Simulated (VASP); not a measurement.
Write the native input for VASP 6.6.1 that does the following.

```
Task                   : single point
Functional             : PBE
Potentials or basis    : VASP PAW PBE potentials, release 64 (Sn_d_GW, P_GW)
Cutoff                 : 500 eV
k mesh                 : 6 × 6 × 6
Occupations            : gaussian, width 0.02 eV
Spin                   : no spin polarisation
Further INCAR settings : ALGO = Normal; EDIFF = 1e-06; NBANDS = 16
```

The structure of SnP lies in POSCAR:

```
SnP
1.0
   -1.9203422812      1.9203422812      3.0350411077
    1.9203422812     -1.9203422812      3.0350411077
    1.9203422812      1.9203422812     -3.0350411077
Sn P
1 1
Direct
    0.0006089000      0.0006089000      0.0000000000
    0.5713921000      0.5713921000      0.0000000000
```

The cell comes from a database or a generator and needn't be the stable form of this composition.

These files were run (other wordings do the same):

INCAR

```
ALGO = Normal ; EDIFF = 1E-6
ENCUT = 500 ; GGA = PE
ISIF = 2 ; ISMEAR = 0
LASPH = T ; LCHARG = F
LREAL = F ; LWAVE = F
NBANDS = 16 ; NELM = 80
PREC = Accurate ; SIGMA = 0.02
```

KPOINTS

```
k-points
0
Gamma
  6 6 6
```

Potentials or basis: VASP PAW PBE potentials, release 64 (Sn_d_GW, P_GW).

Launch:

```console
$ cat potpaw_PBE.64/Sn_d_GW/POTCAR potpaw_PBE.64/P_GW/POTCAR > POTCAR
$ mpirun -np 1 vasp_std > vasp.out
```

It gave:

```
Pressure               : 1.4 GPa
Largest force          : 0.156 eV/Å
Band gap on the k mesh : none (metal or under the smearing width)
```

Caveat: the k mesh is coarse (spacing up to 0.39 Å⁻¹), so the values aren't converged.

Run time: 16 s on 1 thread of Intel(R) Xeon(R) 6975P-C (Granite Rapids), on a shared host, peak memory 0.19 GiB.
